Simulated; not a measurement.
A run of the program is set up as follows.

Contents of input.yaml:

```yaml
crystal:
  lattice:
    - [3.158743, 0.0, 0.0]
    - [0.0, 3.158743, 0.0]
    - [0.0, 0.0, 4.459663]
  atoms:
    - { symbol: Zr, position: [0.0, 0.0, 0.0] }
    - { symbol: Ti, position: [0.5, 0.5, 0.5] }
    - { symbol: "N", position: [0.5, 0.5, 0.0] }
    - { symbol: "N", position: [0.0, 0.0, 0.5] }
hamiltonian:
  xc: pbesol
  pseudopotentials: { kind: paw }
kpoints:
  mp_grid: { grid: [8, 8, 6] }
  band_path:
    path:
      - [[0.0, 0.0, 0.0], [0.0, 0.5, 0.0], [0.5, 0.5, 0.0], [0.0, 0.0, 0.0], [0.0, 0.0, 0.5], [0.0, 0.5, 0.5], [0.5, 0.5, 0.5], [0.0, 0.0, 0.5]]
      - [[0.0, 0.5, 0.0], [0.0, 0.5, 0.5]]
      - [[0.5, 0.5, 0.0], [0.5, 0.5, 0.5]]
    npoints: 14
scf:
  occupations: { method: fermi_dirac, width: 0.05 }
  n_extra_bands: 10
output:
  forces: true
  stress: true
  eigenvalues: true
  fatbands: true
```

Potentials or basis: built-in PAW.

The run is started by

```bash
$ dft run input.yaml --threads 2 --pin off --max-ram 5632MiB --backend cpu --events-out ev --progress --plain --runs-dir out
```

Predict the band gap on the k mesh.

none (metal or under the smearing width).

Estimate the pressure.

-9.9 GPa.

Levels at the corners of the path, in eV from the Fermi level:
| point | band 14 | band 15 | band 16 | band 17 | band 18 | band 19 | band 20 | band 21 | band 22 | band 23 |
| --- | --- | --- | --- | --- | --- | --- | --- | --- | --- | --- |
| Γ | -3.05 | -2.26 | -2.26 | -2.20 | -0.48 | -0.48 | -0.44 | 0.69 | 0.84 | 3.07 |
| X | -5.30 | -4.68 | -4.03 | 0.63 | 1.13 | 1.36 | 2.17 | 2.36 | 2.39 | 3.36 |
| M | -3.08 | -3.08 | -2.94 | -2.94 | -2.58 | 1.51 | 1.92 | 2.07 | 3.12 | 3.12 |
| Γ | -3.05 | -2.26 | -2.26 | -2.20 | -0.48 | -0.48 | -0.44 | 0.69 | 0.84 | 3.07 |
| Z | -3.27 | -3.10 | -3.10 | -2.22 | -1.76 | 0.84 | 1.35 | 1.35 | 2.45 | 2.83 |
| R | -5.67 | -5.04 | -5.02 | 1.36 | 1.48 | 1.66 | 3.42 | 3.61 | 3.62 | 4.71 |
| A | -5.21 | -4.26 | -4.26 | 0.54 | 0.54 | 1.67 | 1.67 | 1.93 | 2.31 | 3.06 |
| Z | -3.27 | -3.10 | -3.10 | -2.22 | -1.76 | 0.84 | 1.35 | 1.35 | 2.45 | 2.83 |
| X | -5.30 | -4.68 | -4.03 | 0.63 | 1.13 | 1.36 | 2.17 | 2.36 | 2.39 | 3.36 |
| R | -5.67 | -5.04 | -5.02 | 1.36 | 1.48 | 1.66 | 3.42 | 3.61 | 3.62 | 4.71 |
| M | -3.08 | -3.08 | -2.94 | -2.94 | -2.58 | 1.51 | 1.92 | 2.07 | 3.12 | 3.12 |
| A | -5.21 | -4.26 | -4.26 | 0.54 | 0.54 | 1.67 | 1.67 | 1.93 | 2.31 | 3.06 |

Caveat: the pressure holds a Pulay correction of +0.4 GPa for the finite cutoff; the PAW data sets come from PBE, with cores solved anew for the run's functional, which leaves a small shift of forces and pressure.

Timing: the PBEsol band structure behind this (4 atoms in its input) needed 5 s of wall time on 2 threads of Arm Neoverse V2, with a peak memory of 0.37 GiB. The host was shared, and the program was a development build.
